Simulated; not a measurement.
A (110) slab of ZrRh (Pm-3m (No. 221)), 5 planes, outer planes ZrRh (top) and ZrRh (bottom), with 10 atoms (Zr5Rh5) in a surface cell of A = 15.343 Å², as cut from the bulk:

```
CELL_PARAMETERS angstrom
3.29376 0.00000 0.00000
0.00000 4.65808 0.00000
0.00000 0.00000 24.31616
ATOMIC_POSITIONS crystal
Zr 0.50000 0.00000 0.30844
Rh 0.00000 0.50000 0.30844
Zr 0.50000 0.50000 0.40422
Rh 0.00000 0.00000 0.40422
Zr 0.50000 0.00000 0.50000
Rh 0.00000 0.50000 0.50000
Zr 0.50000 0.50000 0.59578
Rh 0.00000 0.00000 0.59578
Zr 0.50000 0.00000 0.69156
Rh 0.00000 0.50000 0.69156
```

Method: DFT PBE, scalar-relativistic, plane waves, PAW. Plane waves to 420 eV, a k mesh through Γ of 11×8×1 on the computed 10-atom cell and Gaussian smearing (0.10 eV); no spin polarisation. The cell repeats along c with a dipole correction in the vacuum.

Against the same 10 atoms in the bulk, the slab as cut lies 2.989 eV higher and the relaxed slab 2.661 eV higher.

Q: Work out the surface energy before and after relaxation.

A: The slab has two faces, so γ = (E_slab − N·E_bulk)/(2A), the mean of both. As cut: 2.989/(2 × 15.343) = 0.0974 eV/Å², and 1 eV/Å² = 16.02 J/m², so γ = 1.56 J/m². Relaxed: 2.661/(2 × 15.343) = 0.0867 eV/Å² = 1.39 J/m². Relaxation recovers 11 % of the cost of cutting.

Q: What is the ideal work of this cut, per area?

A: Griffith's ideal work is 2γ: 3.12 J/m² if the new faces stay rigid, 2.78 J/m² if they relax. One thickness was run, 5 planes, so γ can still shift with it.

Wall time of the runs, where recorded: PBE cell relaxation (2 atoms), 12 s on one thread of Intel Xeon Platinum 8488C (Sapphire Rapids); PBE single point (2 runs, 2 to 10 atoms), 5 to 42 s each on one thread (processor not recorded); PBE relaxation (10 atoms), 5 min on one thread (processor not recorded). This isn't a like-for-like benchmark. Some hosts were shared, and the program was a development build.
